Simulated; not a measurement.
Runs of the program on Ba2HN. It takes space group R-3m (No. 166, trigonal). The conventional cell has a = 4.026 Å, b = 4.026 Å, c = 20.493 Å, α = 90.00°, β = 90.00°, γ = 120.00°. Around Ba (site symmetry 3m) lie 3 N at 2.77 Å and 3 H at 3.01 Å. N (site symmetry -3m) has 6 Ba at 2.77 Å as nearest neighbours. H (site symmetry -3m) has 6 Ba at 3.01 Å as nearest neighbours.

```tsv
share of exact exchange	gap on the mesh (eV)	pressure (GPa)	largest force (eV/Å)
0.25	1.97	-0.6	0.27
0.05	1.24	(c)	(a)
0.1	1.42	-0.1	(b)
0.5	2.94	-1.4	0.46
0.15	1.60	-0.3	0.19
```

Alike in all rows: task single point; level HSE06 form with a typed share of exact exchange; potentials or basis built-in PAW; no spin polarisation; cell as given; k mesh 4 × 4 × 4; cutoff (eV) 420; smearing fermi-dirac 0.05 eV; the mesh is coarse, so values aren't converged.

Question: Fill in the values left out.

Answer: (a) 0.11; (b) 0.15; (c) 0.1.

Caveats: all runs use coarse meshes; spin-orbit coupling is left out, which moves the levels of the heavy elements; the PAW data sets come from PBE, with cores solved anew for the run's functional, which leaves a small shift of forces and pressure; the thresholds are loose for stress.

A k mesh can miss the band edges, and the runs leave out spin-orbit coupling on Ba.

Run times: 5 timed runs behind this (inputs of 4 atoms) took 18 to 87 s of wall time each (median 71 s), on 2 threads of AMD EPYC 7571 or Intel Xeon 6975P-C (Granite Rapids). Launch command: `dft run input.yaml --threads 2 --pin off --max-ram 5632MiB --backend cpu --events-out ev --progress --plain --runs-dir out`. The hosts were shared, and the program was a development build.
